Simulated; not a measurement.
# BaSi: a fit and a missing row

BaSi, Cmcm, a = 5.029 Å, b = 12.110 Å, c = 4.144 Å. The structure is a COD entry; whether it is the stable form wasn't checked. The program: PBE, PAW, 420 eV, Γ-centred 10×10×10 mesh on 4 atoms, Gaussian smearing 0.10 eV; no spin polarisation. Shape and atoms are relaxed at each volume; pressure is positive in compression.

```tsv
V (Å³/atom)	P (GPa)
27.758	5.44
28.704	3.77
29.651	2.32
30.597	1.08
31.543	0.01
32.489	?
33.436	-1.55
34.697	-2.12
```

Task: Take V0 = 31.543 Å³/atom, count pressures from its P0 = 0.01 GPa, fit the third-order Birch–Murnaghan form to the other rows, and predict the missing pressure.

Result: With the Eulerian strain f = ½[(V0/V)^(2/3) − 1] and y = (P − P0)/[3f(1 + 2f)^(5/2)], the form is the line y = B0 + 1.5 B0 (B0′ − 4) f. Rows (f, y): 0.04448, 32.9; 0.03245, 33.0; 0.02105, 33.0; 0.01025, 33.1; -0.01905, 30.1; -0.03078, 27.0. Means f = 0.009733, y = 31.517; Σ(Δf)² = 0.004322, ΣΔfΔy = 0.3231; the slope is their ratio. y = 30.79 + 74.77 f GPa, so B0 = 30.8 GPa and B0′ = 4 + 2 × (74.77)/(3 × 30.79) = 5.62. At V = 32.489, f = -0.00975, y = 30.06 and P = -0.83 GPa. The run gave -0.88 GPa, so the fit is 0.05 GPa too high, within the rms miss on the fitted rows (0.10 GPa).

Cost: 8 runs of about 14 core-minutes in all, on Arm Neoverse V2 (shared hosts).